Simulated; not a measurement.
KHgAs: pressure against volume

KHgAs, P6_3/mmc, a = 4.558 Å, c = 9.949 Å. The structure is a COD entry; whether it is the stable form wasn't checked. The program: r2SCAN, PAW, 500 eV, Γ-centred 9×9×4 mesh on 6 atoms, Gaussian smearing 0.10 eV; no spin polarisation. Shape and atoms are relaxed at each volume; pressure is positive in compression.

```tsv
V (Å³/atom)	P (GPa)
28.043	?
28.938	0.80
29.833	0.01
30.728	-0.65
31.623	-1.23
```

Q: Take V0 = 29.833 Å³/atom, count pressures from its P0 = 0.01 GPa, fit the third-order Birch–Murnaghan form to the other rows, and predict the missing pressure.

A: With the Eulerian strain f = ½[(V0/V)^(2/3) − 1] and y = (P − P0)/[3f(1 + 2f)^(5/2)], the form is the line y = B0 + 1.5 B0 (B0′ − 4) f. Rows (f, y): 0.01026, 24.40; -0.00976, 23.68; -0.01905, 23.91. Means f = -0.006183, y = 23.997; Σ(Δf)² = 0.0004487, ΣΔfΔy = 0.008880; the slope is their ratio. y = 24.12 + 19.79 f GPa, so B0 = 24.1 GPa and B0′ = 4 + 2 × (19.79)/(3 × 24.12) = 4.55. At V = 28.043, f = 0.02106, y = 24.537 and P = 1.73 GPa. The run gave 1.70 GPa, so the fit is 0.03 GPa too high, a small miss on the scale of the series. The form still works here, 33 % of the fitted range beyond its end.

Spin–orbit coupling is left out, which can shift energies with elements as heavy as these.

Cost: 5 runs of about 26 core-minutes in all, on Arm Neoverse N1 (shared hosts).